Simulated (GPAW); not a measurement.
# ZnS (F-43m) in GPAW: notebook

Aim: see how the results for ZnS move with the level of theory and the settings. Levels: PBEsol, PBE. Tasks: relaxation of cell and atoms, single point.

Program: GPAW 26.7.0. These are calculated values, not measurements. Logs are shortened: lines on timing, memory, paths and dates and some standing lists are left out, and cuts for length are marked. The log counts tension as positive stress, the text compression.

**The experiment to reproduce.**

“Electronic, vibrational, and thermodynamic properties of ZnS (zincblende and rocksalt structure)”, 2009, arxiv:0911.5022 quotes, for a bulk crystal of ZnS at 19 K: band gap 3.85 eV (direct).

How close the calculation comes is told below.

## Step 1: The crystal as given

It takes space group F-43m (No. 216, cubic). The conventional cell has a = 5.404 Å, b = 5.404 Å, c = 5.404 Å, α = 90.00°, β = 90.00°, γ = 90.00°. Zn (site symmetry -43m) has 4 S at 2.34 Å as nearest neighbours. S (site symmetry -43m) is surrounded by 4 Zn at 2.34 Å.

## Step 2: Relaxation of cell and atoms, PBEsol, target pressure 20 GPa, at which the enthalpy is minimised

The input, run.py:

```python
from ase import Atoms
from ase.filters import FrechetCellFilter
from ase.io import write
from ase.optimize import BFGS
from ase.units import GPa
from gpaw import GPAW, PW, setup_paths

setup_paths.insert(0, '.')

atoms = Atoms(['Zn', 'S'],
              cell=[[0.0, 2.702, 2.702],
                    [2.702, 0.0, 2.702],
                    [2.702, 2.702, 0.0]],
              scaled_positions=[[0.75, 0.75, 0.75],
                                [0.0, 0.0, 0.0]],
              pbc=True)

calc = GPAW(mode=PW(600),
            xc='PBEsol',
            kpts={'size': (9, 9, 9), 'gamma': True},
            occupations={'name': 'fermi-dirac', 'width': 0.05},
            nbands=18,
            convergence={'density': 1e-05, 'forces': 0.0001},
            maxiter=150,
            txt='gpaw.txt')
atoms.calc = calc
opt = BFGS(FrechetCellFilter(atoms, scalar_pressure=20 * GPa), trajectory='relax.traj', logfile='-')
done = opt.run(fmax=0.02, steps=60)
calc.write('gs.gpw')
write('result.traj', atoms)
print('Converged:', done)
print('Cell:', atoms.cell.cellpar().round(4))
print('Volume:', round(atoms.get_volume(), 4))
print(atoms.get_scaled_positions().round(5))
```

Potentials or basis: PAW data sets generated in the run's folder for this functional, pw.

Run with:

```
$ gpaw-setup -f PBEsol S Zn
$ OMP_NUM_THREADS=1 python run.py
```

gpaw.txt:

```text
__  _  _
 | _ |_)|_||  |
 |__||  | ||/\| - 26.7.0

Input parameters:
  mode=PW(ecut=600.0),
  convergence={'density': 1e-05, 'forces': 0.0001},
  kpts=MonkhorstPack(size=(9, 9, 9), gamma=True),
  maxiter=150,
  nbands=18,
  occupations=Occupations(name='fermi-dirac', width=0.05),
  xc=XC(name='PBEsol')

Diagonalizing LCAO Hamiltonian
Converting LCAO to pw mode

                    Zn

       S

Atoms  # Å, Bohr magnetons
|   | symbol |        x |        y |        z |    initial magnetic moments |
|---|--------|----------|----------|----------|-----------------------------|
| 0 |     Zn | 4.053000 | 4.053000 | 4.053000 | ( 0.0000,  0.0000,  0.0000) |
| 1 |      S | 0.000000 | 0.000000 | 0.000000 | ( 0.0000,  0.0000,  0.0000) |

Unit cell  # Å
| periodic |        x |        y |        z |  lengths |    angles |
|----------|----------|----------|----------|----------|-----------|
|      yes | 0.000000 | 2.702000 | 2.702000 | 3.821205 | 60.000000 |
|      yes | 2.702000 | 0.000000 | 2.702000 | 3.821205 | 60.000000 |
|      yes | 2.702000 | 2.702000 | 0.000000 | 3.821205 | 60.000000 |

Number of symmetries: 24
Symmetry operations  # r_c * U_cc + t_c -> r_c
|    | kind |            matrix            |
|----|------|------------------------------|
|  0 |  E   |  1, 0, 0,  0, 1, 0,  0, 0, 1 |
|  1 |  σ   |  1, 0, 0,  0, 0, 1,  0, 1, 0 |
|  2 |  σ   |  1, 0,-1,  0, 1,-1,  0, 0,-1 |
|  3 |  C3  |  1, 0,-1,  0, 0,-1,  0, 1,-1 |
|  4 |  C3  |  1,-1, 0,  0,-1, 1,  0,-1, 0 |
|  5 |  σ   |  1,-1, 0,  0,-1, 0,  0,-1, 1 |
|  6 |  σ   |  0, 1, 0,  1, 0, 0,  0, 0, 1 |
|  7 |  C3  |  0, 1, 0,  0, 0, 1,  1, 0, 0 |
|  8 |  C2  |  0, 1,-1,  1, 0,-1,  0, 0,-1 |
[... 203 lines left out ...]
Gap: 1.968 eV
Transition (v -> c):
  (s=0, k=0, n=8, [0.00, 0.00, 0.00]) -> (s=0, k=0, n=9, [0.00, 0.00, 0.00])
No difference between direct/indirect transitions

Stress tensor  # eV/Ang^3
|        x |         y |         z |
|----------|-----------|-----------|
| 0.012418 |  0.000000 |  0.000000 |
| 0.000000 |  0.012418 | -0.000000 |
| 0.000000 | -0.000000 |  0.012418 |

Forces  # eV/Ang
|        x |        y |        z |
|----------|----------|----------|
| -0.00000 | -0.00000 |  0.00000 |  # Zn   0
|  0.00000 | -0.00000 | -0.00000 |  # S    1

Interpolating wave functions to new cell

                    Zn

       S

Atoms  # Å, Bohr magnetons
|   | symbol |        x |         y |         z |    initial magnetic moments |
|---|--------|----------|-----------|-----------|-----------------------------|
| 0 |     Zn | 3.975372 |  3.975372 |  3.975372 | ( 0.0000,  0.0000,  0.0000) |
| 1 |      S | 0.000000 | -0.000000 | -0.000000 | ( 0.0000,  0.0000,  0.0000) |

Unit cell  # Å
| periodic |         x |        y |        z |  lengths |    angles |
|----------|-----------|----------|----------|----------|-----------|
|      yes | -0.000000 | 2.650248 | 2.650248 | 3.748017 | 60.000000 |
|      yes |  2.650248 | 0.000000 | 2.650248 | 3.748017 | 60.000000 |
|      yes |  2.650248 | 2.650248 | 0.000000 | 3.748017 | 60.000000 |

Number of symmetries: 24
Symmetry operations  # r_c * U_cc + t_c -> r_c
|    | kind |            matrix            |
|----|------|------------------------------|
|  0 |  E   |  1, 0, 0,  0, 1, 0,  0, 0, 1 |
|  1 |  σ   |  1, 0, 0,  0, 0, 1,  0, 1, 0 |
|  2 |  σ   |  1, 0,-1,  0, 1,-1,  0, 0,-1 |
|  3 |  C3  |  1, 0,-1,  0, 0,-1,  0, 1,-1 |
|  4 |  C3  |  1,-1, 0,  0,-1, 1,  0,-1, 0 |
|  5 |  σ   |  1,-1, 0,  0,-1, 0,  0,-1, 1 |
|  6 |  σ   |  0, 1, 0,  1, 0, 0,  0, 0, 1 |
|  7 |  C3  |  0, 1, 0,  0, 0, 1,  1, 0, 0 |
|  8 |  C2  |  0, 1,-1,  1, 0,-1,  0, 0,-1 |
[... 203 lines left out ...]
Gap: 2.219 eV
Transition (v -> c):
  (s=0, k=0, n=8, [0.00, 0.00, 0.00]) -> (s=0, k=0, n=9, [0.00, 0.00, 0.00])
No difference between direct/indirect transitions

Stress tensor  # eV/Ang^3
|         x |         y |         z |
|-----------|-----------|-----------|
| -0.016632 |  0.000000 | -0.000000 |
|  0.000000 | -0.016632 |  0.000000 |
| -0.000000 |  0.000000 | -0.016632 |

Forces  # eV/Ang
|       x |        y |        z |
|---------|----------|----------|
| 0.00000 | -0.00000 | -0.00000 |  # Zn   0
| 0.00000 | -0.00000 |  0.00000 |  # S    1

Interpolating wave functions to new cell

                   Zn

       S

Atoms  # Å, Bohr magnetons
|   | symbol |        x |        y |         z |    initial magnetic moments |
|---|--------|----------|----------|-----------|-----------------------------|
| 0 |     Zn | 3.758212 | 3.758212 |  3.758212 | ( 0.0000,  0.0000,  0.0000) |
| 1 |      S | 0.000000 | 0.000000 | -0.000000 | ( 0.0000,  0.0000,  0.0000) |

Unit cell  # Å
| periodic |         x |        y |        z |  lengths |    angles |
|----------|-----------|----------|----------|----------|-----------|
|      yes | -0.000000 | 2.505474 | 2.505474 | 3.543276 | 60.000000 |
|      yes |  2.505474 | 0.000000 | 2.505474 | 3.543276 | 60.000000 |
|      yes |  2.505474 | 2.505474 | 0.000000 | 3.543276 | 60.000000 |

Number of symmetries: 24
Symmetry operations  # r_c * U_cc + t_c -> r_c
|    | kind |            matrix            |
|----|------|------------------------------|
|  0 |  E   |  1, 0, 0,  0, 1, 0,  0, 0, 1 |
|  1 |  σ   |  1, 0, 0,  0, 0, 1,  0, 1, 0 |
|  2 |  σ   |  1, 0,-1,  0, 1,-1,  0, 0,-1 |
|  3 |  C3  |  1, 0,-1,  0, 0,-1,  0, 1,-1 |
|  4 |  C3  |  1,-1, 0,  0,-1, 1,  0,-1, 0 |
|  5 |  σ   |  1,-1, 0,  0,-1, 0,  0,-1, 1 |
|  6 |  σ   |  0, 1, 0,  1, 0, 0,  0, 0, 1 |
|  7 |  C3  |  0, 1, 0,  0, 0, 1,  1, 0, 0 |
|  8 |  C2  |  0, 1,-1,  1, 0,-1,  0, 0,-1 |
[... 149 lines left out ...]
SCF iterations
|iter     | |      energy | eigst |  dens |force |
|---------|-|-------------|-------|-------|------|
|iter:   1| |   -8.101849 | +0.51 |       |      |
|iter:   2| |   -7.940521 | -1.75 | -1.05 |      |
|iter:   3| |   -7.235240 | -1.56 | -1.10 |      |
|iter:   4| |   -7.212464 | -2.51 | -1.81 |      |
|iter:   5| |   -7.212079 | -3.67 | -2.30 |      |
|iter:   6| |   -7.211993c| -3.90 | -2.70 |      |
|iter:   7| |   -7.212037c| -5.38 | -3.33 |      |
|iter:   8| |   -7.212041c| -6.30 | -3.92 |      |
|iter:   9| |   -7.212041c| -7.77c| -4.59 |      |
|iter:  10| |   -7.212041c| -7.91c| -5.58c|      |
|iter:  11| |   -7.212041c| -8.99c| -6.27c|-16.25c|

Converged in 11 steps
Energy contributions relative to reference atoms: (reference = -59662.944940)
[... 45 lines left out ...]
Stress tensor  # eV/Ang^3
|         x |         y |         z |
|-----------|-----------|-----------|
| -0.153720 | -0.000000 |  0.000000 |
| -0.000000 | -0.153720 |  0.000000 |
|  0.000000 |  0.000000 | -0.153720 |

Forces  # eV/Ang
|        x |        y |        z |
|----------|----------|----------|
| -0.00000 | -0.00000 |  0.00000 |  # Zn   0
|  0.00000 |  0.00000 | -0.00000 |  # S    1

Interpolating wave functions to new cell

                   Zn

       S

Atoms  # Å, Bohr magnetons
|   | symbol |        x |        y |         z |    initial magnetic moments |
|---|--------|----------|----------|-----------|-----------------------------|
| 0 |     Zn | 3.797274 | 3.797274 |  3.797274 | ( 0.0000,  0.0000,  0.0000) |
| 1 |      S | 0.000000 | 0.000000 | -0.000000 | ( 0.0000,  0.0000,  0.0000) |

Unit cell  # Å
| periodic |         x |        y |         z |  lengths |    angles |
|----------|-----------|----------|-----------|----------|-----------|
|      yes | -0.000000 | 2.531516 |  2.531516 | 3.580104 | 60.000000 |
|      yes |  2.531516 | 0.000000 |  2.531516 | 3.580104 | 60.000000 |
|      yes |  2.531516 | 2.531516 | -0.000000 | 3.580104 | 60.000000 |

Number of symmetries: 24
Symmetry operations  # r_c * U_cc + t_c -> r_c
|    | kind |            matrix            |
|----|------|------------------------------|
|  0 |  E   |  1, 0, 0,  0, 1, 0,  0, 0, 1 |
|  1 |  σ   |  1, 0, 0,  0, 0, 1,  0, 1, 0 |
|  2 |  σ   |  1, 0,-1,  0, 1,-1,  0, 0,-1 |
|  3 |  C3  |  1, 0,-1,  0, 0,-1,  0, 1,-1 |
|  4 |  C3  |  1,-1, 0,  0,-1, 1,  0,-1, 0 |
|  5 |  σ   |  1,-1, 0,  0,-1, 0,  0,-1, 1 |
|  6 |  σ   |  0, 1, 0,  1, 0, 0,  0, 0, 1 |
|  7 |  C3  |  0, 1, 0,  0, 0, 1,  1, 0, 0 |
|  8 |  C2  |  0, 1,-1,  1, 0,-1,  0, 0,-1 |
[... 209 lines left out ...]
Stress tensor  # eV/Ang^3
|         x |         y |         z |
|-----------|-----------|-----------|
| -0.121284 | -0.000000 |  0.000000 |
| -0.000000 | -0.121284 |  0.000000 |
|  0.000000 |  0.000000 | -0.121284 |

Forces  # eV/Ang
|        x |       y |       z |
|----------|---------|---------|
|  0.00000 | 0.00000 | 0.00000 |  # Zn   0
| -0.00000 | 0.00000 | 0.00000 |  # S    1

Interpolating wave functions to new cell

                   Zn

       S

Atoms  # Å, Bohr magnetons
|   | symbol |        x |        y |         z |    initial magnetic moments |
|---|--------|----------|----------|-----------|-----------------------------|
| 0 |     Zn | 3.792863 | 3.792863 |  3.792863 | ( 0.0000,  0.0000,  0.0000) |
| 1 |      S | 0.000000 | 0.000000 | -0.000000 | ( 0.0000,  0.0000,  0.0000) |

Unit cell  # Å
| periodic |        x |        y |         z |  lengths |    angles |
|----------|----------|----------|-----------|----------|-----------|
|      yes | 0.000000 | 2.528576 |  2.528576 | 3.575946 | 60.000000 |
|      yes | 2.528576 | 0.000000 |  2.528576 | 3.575946 | 60.000000 |
|      yes | 2.528576 | 2.528576 | -0.000000 | 3.575946 | 60.000000 |

Number of symmetries: 24
Symmetry operations  # r_c * U_cc + t_c -> r_c
|    | kind |            matrix            |
|----|------|------------------------------|
|  0 |  E   |  1, 0, 0,  0, 1, 0,  0, 0, 1 |
|  1 |  σ   |  1, 0, 0,  0, 0, 1,  0, 1, 0 |
|  2 |  σ   |  1, 0,-1,  0, 1,-1,  0, 0,-1 |
|  3 |  C3  |  1, 0,-1,  0, 0,-1,  0, 1,-1 |
|  4 |  C3  |  1,-1, 0,  0,-1, 1,  0,-1, 0 |
|  5 |  σ   |  1,-1, 0,  0,-1, 0,  0,-1, 1 |
|  6 |  σ   |  0, 1, 0,  1, 0, 0,  0, 0, 1 |
|  7 |  C3  |  0, 1, 0,  0, 0, 1,  1, 0, 0 |
|  8 |  C2  |  0, 1,-1,  1, 0,-1,  0, 0,-1 |
[... 149 lines left out ...]
SCF iterations
|iter     | |      energy | eigst |  dens |force |
|---------|-|-------------|-------|-------|------|
|iter:   1| |   -7.334788 | -2.79 |       |      |
|iter:   2| |   -7.334722 | -4.98 | -2.74 |      |
|iter:   3| |   -7.334427c| -4.89 | -2.79 |      |
|iter:   4| |   -7.334419c| -5.65 | -3.55 |      |
|iter:   5| |   -7.334419c| -6.97 | -4.00 |      |
|iter:   6| |   -7.334419c| -8.07c| -4.79 |      |
|iter:   7| |   -7.334419c| -8.89c| -5.22c|      |
|iter:   8| |   -7.334419c| -8.60c| -5.83c|-15.90c|

Converged in 8 steps
Energy contributions relative to reference atoms: (reference = -59662.944940)
[... 45 lines left out ...]
Stress tensor  # eV/Ang^3
|         x |         y |         z |
|-----------|-----------|-----------|
| -0.124739 |  0.000000 |  0.000000 |
|  0.000000 | -0.124739 |  0.000000 |
|  0.000000 |  0.000000 | -0.124739 |

Forces  # eV/Ang
|       x |        y |       z |
|---------|----------|---------|
| 0.00000 | -0.00000 | 0.00000 |  # Zn   0
| 0.00000 |  0.00000 | 0.00000 |  # S    1

# Writing to gs.gpw (mode='')
```

Wall time 75 s (1 thread of Arm Neoverse V2, shared host); peak memory 0.21 GiB.

What came out:

```yaml
Free_energy: -7.3344 eV
Relaxed_volume: 16.17 Å³/atom
Relaxed_cell: a = 3.576 Å, b = 3.576 Å, c = 3.576 Å, α = 60.00°, β = 60.00°, γ = 60.00°
Space_group_after_relaxing_to_0.05_Å: F-43m (No. 216)
Energy_change_on_relaxing_the_enthalpy_is_what_falls: +160.5 meV/atom
Ionic_steps: 5
Pressure_after_relaxing: 20.0 GPa
Band_gap_on_the_k_mesh: 2.78 eV, indirect (least direct gap 2.86 eV)
```

Step by step:
```csv
step,energy change (eV),largest force (eV/Å),pressure (GPa),volume (Å³)
1,0.0000,0.0000,-1.99,39.45
2,0.0038,0.0000,2.66,37.23
3,0.4433,0.0000,24.63,31.46
4,0.3070,0.0000,19.43,32.45
5,0.3210,0.0000,19.99,32.33
```

Final structure:
```xyz
2
Lattice="0.0000 2.5286 2.5286 2.5286 0.0000 2.5286 2.5286 2.5286 0.0000" Properties=species:S:1:pos:R:3 pbc="T T T"
Zn    3.7929    3.7929    3.7929
S     0.0000    0.0000    0.0000
```

Levels at points of the mesh, in eV from the valence-band top:
| k point | band 5 | band 6 | band 7 | band 8 | band 9 | band 10 | band 11 | band 12 | band 13 | band 14 |
| --- | --- | --- | --- | --- | --- | --- | --- | --- | --- | --- |
| (0.00, 0.00, 0.00) | -6.65 | -6.65 | 0.00 | 0.00 | 0.00 | 2.86 | 6.03 | 6.03 | 6.03 | 11.72 |

Caveat: the real-space grid changes only in steps as the cell moves; the volume moved by over 15 % at a fixed basis, so the end points are rough; an odd mesh through Γ misses points on the zone boundary, where band edges often lie.

## Step 3: Relaxation of cell and atoms, PBEsol, target pressure 30 GPa, at which the enthalpy is minimised

Changes to run.py since step 2:

```diff
@@ -26,3 +26,3 @@
 atoms.calc = calc
-opt = BFGS(FrechetCellFilter(atoms, scalar_pressure=20 * GPa), trajectory='relax.traj', logfile='-')
+opt = BFGS(FrechetCellFilter(atoms, scalar_pressure=30 * GPa), trajectory='relax.traj', logfile='-')
 done = opt.run(fmax=0.02, steps=60)
```

Potentials or basis: PAW data sets generated in the run's folder for this functional, pw.

Run with:

```
$ gpaw-setup -f PBEsol S Zn
$ OMP_NUM_THREADS=1 python run.py
```

It took 62 s on 1 thread of Arm Neoverse V2, shared host; peak memory 0.21 GiB.

It converged, with:

| Item | Value |
| --- | --- |
| Free energy | -7.0614 eV |
| Relaxed volume | 15.29 Å³/atom |
| Relaxed cell | a = 3.510 Å, b = 3.510 Å, c = 3.510 Å, α = 60.00°, β = 60.00°, γ = 60.00° |
| Space group after relaxing (to 0.05 Å) | F-43m (No. 216) |
| Energy change on relaxing (the enthalpy is what falls) | +297.0 meV/atom |
| Ionic steps | 5 |
| Pressure after relaxing | 30.0 GPa |
| Band gap on the k mesh | 2.61 eV, indirect (least direct gap 3.13 eV) |

Step by step:
```tsv
step	energy change (eV)	largest force (eV/Å)	pressure (GPa)	volume (Å³)
1	0.0000	0.0000	-1.99	39.45
2	0.0278	0.0000	5.20	36.26
3	0.8390	0.0000	38.12	29.42
4	0.5637	0.0000	28.92	30.74
5	0.5940	0.0000	29.96	30.57
```

Final structure:
```xyz
2
Lattice="0.0000 2.4818 2.4818 2.4818 0.0000 2.4818 2.4818 2.4818 0.0000" Properties=species:S:1:pos:R:3 pbc="T T T"
Zn    3.7227    3.7227    3.7227
S     0.0000    0.0000    0.0000
```

Levels at points of the mesh, in eV from the valence-band top:
```csv
k point,band 6,band 7,band 8,band 9,band 10,band 11,band 12,band 13
"(0.00, 0.00, 0.00)",-6.95,0.00,0.00,0.00,3.13,5.92,5.92,5.92
```

Caveat: the real-space grid changes only in steps as the cell moves; the volume moved by over 15 % at a fixed basis, so the end points are rough; an odd mesh through Γ misses points on the zone boundary, where band edges often lie.

(Continued in part 2 of 2.)
